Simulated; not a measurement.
Here is a calculation.

Contents of input:

```
crystal:
  lattice:
    - [3.2671707815, 0.0, 0.0]
    - [-1.6335853908, 2.8294528953, 0.0]
    - [0.0, 0.0, 3.21706211]
  atoms:
    - { symbol: Ti, position: [0.6666666667, 0.3333333333, 0.0] }
    - { symbol: S, position: [0.0, 0.0, 0.5] }
hamiltonian:
  xc:
    exchange: hjs_pbesol
    correlation: pbesol
    exx: { coeff: 0.25, omega: 0.207 }
  pseudopotentials: { kind: paw }
kpoints:
  mp_grid: { grid: [5, 5, 4] }
  band_path:
    path:
      - [[0.0, 0.0, 0.0], [0.5, 0.0, 0.0], [0.3333333333, 0.3333333333, 0.0], [0.0, 0.0, 0.0], [0.0, 0.0, 0.5], [0.5, 0.0, 0.5], [0.3333333333, 0.3333333333, 0.5], [0.0, 0.0, 0.5]]
      - [[0.5, 0.0, 0.5], [0.5, 0.0, 0.0]]
      - [[0.3333333333, 0.3333333333, 0.0], [0.3333333333, 0.3333333333, 0.5]]
    npoints: 4
scf:
  occupations: { method: fermi_dirac, width: 0.05 }
  n_extra_bands: 6
output:
  forces: true
  stress: true
  eigenvalues: true
  fatbands: false
```

Problem. What does it give for the band gap on the k mesh?

Solution. None (metal or under the smearing width).

Problem. What does it give for the pressure?

Solution. -7.7 GPa.

Levels at the corners of the path, in eV from the Fermi level:
| point | band 5 | band 6 | band 7 | band 8 | band 9 | band 10 | band 11 | band 12 | band 13 | band 14 |
| --- | --- | --- | --- | --- | --- | --- | --- | --- | --- | --- |
| Γ | -17.92 | -4.00 | -4.00 | -3.54 | -2.81 | 1.81 | 1.81 | 2.97 | 2.97 | 4.09 |
| M | -16.00 | -8.87 | -4.56 | -3.87 | -2.46 | 1.26 | 2.54 | 2.59 | 3.77 | 5.38 |
| K | -15.73 | -7.82 | -7.08 | -4.51 | 0.32 | 0.45 | 1.12 | 1.54 | 5.14 | 8.25 |
| Γ | -17.92 | -4.00 | -4.00 | -3.54 | -2.81 | 1.81 | 1.81 | 2.97 | 2.97 | 4.09 |
| A | -16.32 | -9.37 | -3.29 | -3.29 | -0.16 | -0.16 | 1.90 | 2.27 | 2.27 | 6.85 |
| L | -15.45 | -7.56 | -7.40 | -5.13 | -1.25 | 2.40 | 2.62 | 2.93 | 4.94 | 4.99 |
| H | -15.29 | -7.58 | -7.37 | -5.88 | -0.66 | 2.37 | 3.01 | 3.75 | 4.60 | 4.71 |
| A | -16.32 | -9.37 | -3.29 | -3.29 | -0.16 | -0.16 | 1.90 | 2.27 | 2.27 | 6.85 |
| L | -15.45 | -7.56 | -7.40 | -5.13 | -1.25 | 2.40 | 2.62 | 2.93 | 4.94 | 4.99 |
| M | -16.00 | -8.87 | -4.56 | -3.87 | -2.46 | 1.26 | 2.54 | 2.59 | 3.77 | 5.38 |
| K | -15.73 | -7.82 | -7.08 | -4.51 | 0.32 | 0.45 | 1.12 | 1.54 | 5.14 | 8.25 |
| H | -15.29 | -7.58 | -7.37 | -5.88 | -0.66 | 2.37 | 3.01 | 3.75 | 4.60 | 4.71 |

Caveat: the k mesh is coarse (spacing up to 0.49 Å⁻¹), so the values aren't converged, least of all with exact exchange; the PAW data sets come from PBE, with cores solved anew for the run's functional, which leaves a small shift of forces and pressure; the thresholds are loose for stress.

Timing: the HSEsol band structure behind this (2 atoms in its input) took 27 s (wall time) on one NVIDIA H100 GPU, with 2 threads of AMD EPYC 7R13 (Zen 3). The host was shared, so the time is rough. The program was a development build.
